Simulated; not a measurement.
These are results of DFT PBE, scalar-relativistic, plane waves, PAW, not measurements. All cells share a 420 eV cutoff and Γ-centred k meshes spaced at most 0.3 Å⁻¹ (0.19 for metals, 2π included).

All energies are static (0 K, no zero-point motion). The comparison covers the computed candidates alone. The k mesh leaves about 4 meV/atom of noise in metals. No run is spin-polarised.

33 distinct structures were compared, and only named types are asked about.

Task: Which is lower for Ga, the indium (bct) or the alpha-gallium structure, and by how much?

Result: The alpha-gallium structure, by 20 meV/atom. It takes 20.3 Å³/atom against 18.9.

Task: Which is lower for Ga, the alpha-gallium or the alpha-mercury structure, and by how much?

Result: The alpha-gallium structure, by 23 meV/atom. It takes 20.3 Å³/atom against 19.3.

Task: Which is lower for Ga, the alpha-gallium or the fcc structure, and by how much?

Result: The alpha-gallium structure, by 22 meV/atom. It takes 20.3 Å³/atom against 19.0.

Run times: 43 of the runs behind this (PBE cell relaxation) took 2.4 s to 19 min of wall time each (median 86 s), on 1 to 4 threads of various Arm Neoverse and Intel Xeon processors (where recorded). Some hosts were shared with other jobs. The program was a development build.
